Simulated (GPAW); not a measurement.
Here is a GPAW 26.7.0 calculation.

Contents of run.py:

```python
from ase import Atoms
from ase.calculators.mixing import SumCalculator
from ase.filters import FrechetCellFilter
from ase.io import write
from ase.optimize import BFGS
from dftd4.ase import DFTD4
from gpaw import GPAW, PW, setup_paths

setup_paths.insert(0, '.')

atoms = Atoms(['Ga', 'P'],
              cell=[[0.0, 2.72525, 2.72525],
                    [2.72525, 0.0, 2.72525],
                    [2.72525, 2.72525, 0.0]],
              scaled_positions=[[0.0, 0.0, 0.0],
                                [0.75, 0.75, 0.75]],
              pbc=True)

calc = GPAW(mode=PW(600),
            xc='PBEsol',
            kpts={'size': (8, 8, 8), 'gamma': True},
            occupations={'name': 'fermi-dirac', 'width': 0.05},
            nbands=11,
            convergence={'density': 1e-05, 'forces': 0.0001},
            maxiter=150,
            txt='gpaw.txt')
atoms.calc = SumCalculator([calc, DFTD4(method='pbesol')])
opt = BFGS(FrechetCellFilter(atoms), trajectory='relax.traj', logfile='-')
done = opt.run(fmax=0.02, steps=60)
calc.write('gs.gpw')
write('result.traj', atoms)
print('Converged:', done)
print('Cell:', atoms.cell.cellpar().round(4))
print('Volume:', round(atoms.get_volume(), 4))
print(atoms.get_scaled_positions().round(5))
```

Potentials or basis: PAW data sets generated in the run's folder for this functional, pw.

The run is started by

```sh
$ gpaw-setup -f PBEsol Ga P
$ OMP_NUM_THREADS=1 python run.py
```

(1) Estimate the dispersion energy per atom.

(2) Estimate the space group after relaxing (to 0.05 Å).

(3) What does it give for the relaxed cell?

(4) What does it give for the relaxed volume?

## Answers

(1) -0.237 eV.

(2) F-43m (No. 216).

(3) a = 3.853 Å, b = 3.853 Å, c = 3.853 Å, α = 60.00°, β = 60.00°, γ = 60.00°.

(4) 20.23 Å³/atom.

Caveat: the data sets keep Ga 3d, Li 1s and Be 1s frozen, and some such compounds lay over 1.5 % in volume off other programs; the real-space grid changes only in steps as the cell moves.

Cost: the PBEsol+D4 cell relaxation behind this (2 atoms in its input) needed 22 s on one thread of Intel Xeon 6975P-C (Granite Rapids). The host was shared with other jobs, which can slow a run.
